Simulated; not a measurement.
SnPt: how the free axis answers a strain

SnPt, P6_3/mmc, a = 4.185 Å, c = 5.510 Å. The structure is a COD entry; whether it is the stable form wasn't checked. The program: PBE, PAW, 420 eV, Γ-centred 12×12×10 mesh on 4 atoms, Gaussian smearing 0.10 eV; no spin polarisation. Series: biaxial strain in the a-b plane, c and atoms relaxed; x is the strain in per cent. y is the change of c in per cent of 5.510 Å.

```tsv
x (%)	y (%)
-3.0	?
-2.0	1.33
-1.0	0.62
0.0	0.00
1.0	-0.52
2.0	-0.98
3.0	-1.40
```

Fit y = c1 x + c2 x² to the other rows, say what c1 measures, and predict the missing y.

Least squares on the rows shown. y = −0.5808 x + 0.03985 x². With no stress along c, c1 = −2C13/C33 = -0.581. At x = -3.0 the fit asked for gives 2.10 %. The run gave 2.17 %, so the fit is 0.07 % too low, 2 % of the span of the series, against an rms of 0.02 % on the fitted rows. The row lies outside the fitted range. With a term in x³ added, a fit to the same known rows predicts 2.19 %, so most of the miss is curvature that the known rows already hold.

Spin–orbit coupling is left out, which can shift energies with elements as heavy as these.

Cost: 7 runs of about 16 core-minutes in all, on Arm Neoverse N1 (shared hosts).